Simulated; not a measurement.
# Two structures of Hf$_{2}$S under several functionals

Plane-wave DFT with scalar-relativistic PAW potentials (420 eV, r2SCAN 500 eV). Each structure was relaxed within its symmetry at each level.
A. P4/nmm, 6 atoms in the computed cell, a = 3.862 Å, c = 7.256 Å; sites (symmetry × multiplicity) Hf -4m2 × 2 + 4mm × 2, S 4mm × 2
B. P6_3/mmc, 6 atoms in the computed cell, a = 3.388 Å, c = 11.805 Å; sites (symmetry × multiplicity) Hf 3m. × 4, S -6m2 × 2
(cells at PBE)

**Question.** Does the choice of functional change which is lower?

**Answer.**
| level | E(B) − E(A) (meV/atom) | V(A) (Å³/atom) | V(B) (Å³/atom) |
| --- | --- | --- | --- |
| PBE | -456 | 18.03 | 19.56 |
| r2SCAN | -511 | 17.68 | 19.38 |

No: at every level B is lower; the difference varies by 55 meV/atom between levels.

Spin–orbit coupling is left out, which can shift energies with elements as heavy as these.

Timing: 4 timed runs behind this (inputs of 6 atoms) took 4.1 to 11 min of wall time each, on one thread of various Arm Neoverse and Intel Xeon processors. The hosts were shared, so the times are rough. The program was a development build.
